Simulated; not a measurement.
# Ga2AsP: an axial (c/a) deformation path

Aim: for Ga2AsP, follow an axial (c/a) deformation at fixed volume.

Program: an electronic-structure code. Level of theory: DFT r2SCAN, scalar-relativistic, plane waves, PAW. These are calculated values, not measurements.

1 further run of the same task is left out (set aside as unsound or not needed).

### 1 Starting point

Symmetry: R3m, No. 160, trigonal system. Conventional cell: a = 3.930 Å, b = 3.930 Å, c = 19.262 Å, α = 90.00°, β = 90.00°, γ = 120.00°. Ga (site symmetry 3m) is surrounded by 3 P at 2.39 Å and 1 As at 2.45 Å. Around Ga (site symmetry 3m) lie 1 P at 2.36 Å and 3 As at 2.42 Å. P (site symmetry 3m) has 4 Ga at 2.36 to 2.39 Å in its first shell of neighbours. As (site symmetry 3m) has 4 Ga at 2.42 to 2.45 Å in its first shell of neighbours.

Structure file:

```
CELL_PARAMETERS angstrom
1.96483 1.13439 6.42050
-1.96483 1.13439 6.42050
0.00000 -2.26879 6.42050
ATOMIC_POSITIONS crystal
Ga 0.99761 0.99761 0.99761
Ga 0.50248 0.50248 0.50248
P 0.62505 0.62505 0.62505
As 0.12486 0.12486 0.12486
```

It goes back to an entry of the Materials Project, which need not be the stable form.

It is the result of an earlier relaxation at this level (volume 21.47 Å³/atom; gap on the mesh: 1.46 eV).

### 2 The undisturbed cell

input.yaml reads:

```yaml
crystal:
  lattice:
    - [1.9648289015, 1.1343944952, 6.4205015776]
    - [-1.9648289015, 1.1343944952, 6.4205015776]
    - [0.0, -2.2687889904, 6.4205015776]
  atoms:
    - { symbol: Ga, position: [0.9976126638, 0.9976126638, 0.9976126638] }
    - { symbol: Ga, position: [0.5024770881, 0.5024770881, 0.5024770881] }
    - { symbol: P, position: [0.625050415, 0.625050415, 0.625050415] }
    - { symbol: As, position: [0.124859823, 0.124859823, 0.124859823] }
basis:
  ecutwfc: 500
kpoints:
  mp_grid: { grid: [12, 12, 12] }
hamiltonian:
  xc: r2scan
scf:
  occupations: { method: gaussian, width: 0.05 }
output:
  forces: true
  stress: true
  eigenvalues: true
```

The run is started by

```bash
> dft run input.yaml --threads 1 --pin off --max-ram 2560MiB --backend cpu --events-out ev --progress --plain --runs-dir out
```

### 3 Next: an axial (c/a) deformation path

At fixed volume and fractional coordinates, lengths along (0.000, 0.000, 1.000) are scaled against those across it; ρ is that ratio over its starting value.

### 4 ρ = 0.850

Changes to input.yaml since step 2:

```diff
@@ -2,5 +2,5 @@
   lattice:
-    - [1.9648289015, 1.1343944952, 6.4205015776]
-    - [-1.9648289015, 1.1343944952, 6.4205015776]
-    - [0.0, -2.2687889904, 6.4205015776]
+    - [2.0742054092, 1.1975430513, 5.7612259408]
+    - [-2.0742054092, 1.1975430513, 5.7612259408]
+    - [0.0, -2.3950861027, 5.7612259408]
   atoms:
```

### 5 Point ρ = 1.200

Changes to input.yaml since step 4:

```diff
@@ -2,5 +2,5 @@
   lattice:
-    - [2.0742054092, 1.1975430513, 5.7612259408]
-    - [-2.0742054092, 1.1975430513, 5.7612259408]
-    - [0.0, -2.3950861027, 5.7612259408]
+    - [1.8489747869, 1.0675060909, 7.2503079696]
+    - [-1.8489747869, 1.0675060909, 7.2503079696]
+    - [0.0, -2.1350121819, 7.2503079696]
   atoms:
```

### 6 ρ = 0.920

Changes to input.yaml since step 5:

```diff
@@ -2,5 +2,5 @@
   lattice:
-    - [1.8489747869, 1.0675060909, 7.2503079696]
-    - [-1.8489747869, 1.0675060909, 7.2503079696]
-    - [0.0, -2.1350121819, 7.2503079696]
+    - [2.0202050944, 1.1663659551, 6.0733387966]
+    - [-2.0202050944, 1.1663659551, 6.0733387966]
+    - [0.0, -2.3327319102, 6.0733387966]
   atoms:
```

### 7 ρ = 1.100

Changes to input.yaml since step 6:

```diff
@@ -2,5 +2,5 @@
   lattice:
-    - [2.0202050944, 1.1663659551, 6.0733387966]
-    - [-2.0202050944, 1.1663659551, 6.0733387966]
-    - [0.0, -2.3327319102, 6.0733387966]
+    - [1.9033873385, 1.0989211922, 6.8417008423]
+    - [-1.9033873385, 1.0989211922, 6.8417008423]
+    - [0.0, -2.1978423845, 6.8417008423]
   atoms:
@@ -22 +22,5 @@
   eigenvalues: true
+  write_density: true
+  write_potential: true
+  elf: true
+  volumetric_format: npy
```

(Steps that only read results are left out.)

Q: Predict the outcome of this session. Wanted: highest point.

The runs gave:

```
     quantity                        value
highest point  234.3 meV/atom at ρ = 0.850
```

What this shows: The undisturbed cell stays the lowest of the sampled points. No sampled point inside the path is a dip, apart from those named. The gap on the mesh, 1.46 eV at the start, reads zero at ρ = 1.200.

Wall times with 4 atoms in the input, where recorded: r2SCAN cell relaxation, 2.6 min on one thread of Intel Xeon 6975P-C (Granite Rapids); r2SCAN single point (5 runs), 2.1 to 3.1 min each on one thread of Intel Xeon at 2.5 GHz (Skylake/Cascade Lake). The times give a sense of scale, and aren't a controlled comparison. The hosts were shared, and the program was a development build.
